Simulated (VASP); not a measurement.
## CdI2 under changes of volume

One of the cells (36.377 Å³/atom); the others are scaled copies at fixed shape and fractional positions:

```
I Cd
1.0
     4.27211    0.00000    0.00000
    -2.13605    3.69975    0.00000
     0.00000    0.00000    6.90443
I Cd
2 1
Direct
  0.66667 0.33333 0.75080
  0.33333 0.66667 0.24920
  0.00000 0.00000 0.00000
```

| Property | Result |
| --- | --- |
| Program | VASP 6.6.1 |
| Functional | PBE |
| Potentials or basis | VASP PAW PBE potentials, release 64 (I, Cd) |
| Cutoff | 520 eV |
| k mesh | 7 × 7 × 4 |
| Occupations | fermi-dirac, width 0.05 eV |
| Spin | no spin polarisation |

| volume (Å³/atom) | energy over the lowest point (meV/atom) | pressure (GPa) | gap on the mesh (eV) | largest force (eV/Å) |
| --- | --- | --- | --- | --- |
| 33.523 | 56.44 | 4.7 | 2.46 | 0.534 |
| 34.237 | ? | ? | ? | ? |
| 34.950 | 23.33 | 2.8 | 2.43 | 0.263 |
| 36.377 | 5.55 | 1.3 | 2.39 | 0.034 |
| 37.090 | 1.41 | 0.6 | 2.35 | 0.066 |
| 37.803 | 0.00 | 0.0 | 2.29 | 0.158 |

**Question.** What does the run at 34.237 Å³/atom give?

**Answer.** Energy over the lowest point 37.75 meV/atom; pressure 3.7 GPa; gap on the mesh 2.44 eV; largest force 0.392 eV/Å.

Worked out: A Birch-Murnaghan fit of order 3 (a polynomial in V^(-2/3)) to the other rows has its minimum at 37.85 Å³/atom, just outside them, with B0 = V·E''(V) = 29 GPa and B' = 4.9 at fixed shape and positions, which overstates the stiffness. It gives 37.73 meV/atom at 34.237 Å³/atom, against the run's 37.75, and -dE/dV = 3.7 GPa, against 3.7. A parabola through the other rows of the gap, of slope -0.427 eV per unit of ln V there, gives 2.45 eV, against the run's 2.44.

Energies are extrapolated to zero smearing.

Caveats: spin-orbit coupling is left out, which moves the levels of the heavy elements; an odd mesh through Γ misses points on the zone boundary, where band edges often lie; this functional lacks dispersion, which binds the layers, so the pressure and a relaxed spacing across them are unreliable.

Timing: 6 timed runs behind this (PBE equation of state; inputs of 3 atoms) took 20 to 26 s of wall time each (median 24 s), on one MPI rank of Intel Xeon 6975P-C (Granite Rapids). Launch command: `mpirun -np 1 vasp_std > vasp.out`. The hosts were shared with other jobs.
